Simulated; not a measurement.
The system is AgAu.

```
Au Ag
1.0
     2.93517    0.00000    0.00000
    -1.46758    2.54193    0.00000
     0.00000    0.00000    4.69691
Au Ag
1 1
Cartesian
  1.4676 0.8473 0.0000
  0.0000 0.0000 2.3485
```

The cell comes from a database or a generator and needn't be the stable form of this composition.

Base run:

| Item | Value |
| --- | --- |
| Program | unnamed code |
| Functional | PBEsol |
| Potentials or basis | all-electron LAPW, scalar-relativistic |
| Cutoff | 242 eV |
| Density cutoff | 969 eV |
| Basis error allowed | 0.001 eV/atom |
| k mesh | 8 × 8 × 4 |
| Occupations | fermi-dirac, width 0.05 eV |
| Spin | no spin polarisation |

Its results: pressure -4.7 GPa.

After a change of settings the same cell gave: pressure -5.7 GPa. Which change was it?
A. k mesh from 8 × 8 × 4 to 10 × 10 × 6
B. functional from PBEsol to LDA; k mesh from 8 × 8 × 4 to 10 × 10 × 6
C. potentials or basis from all-electron LAPW, scalar-relativistic to all-electron LAPW, relativistic spinors; spin from no spin polarisation to spin-orbit coupling, no magnetisation

C.

Caveats: the k mesh is thin for a metal, which can move the energy by tens of meV per atom.

Not every run made on this cell is shown here.

Wall times with 2 atoms in the input: PBEsol single point, 32 s; LDA band structure, 45 s; PBEsol band structure, 63 s; PBEsol band structure with spin-orbit coupling, 8.5 min. They ran on one thread of Arm Neoverse V2 or Intel Xeon at 2.5 GHz (Skylake/Cascade Lake). This isn't a like-for-like benchmark. The hosts were shared, and the program was a development build.
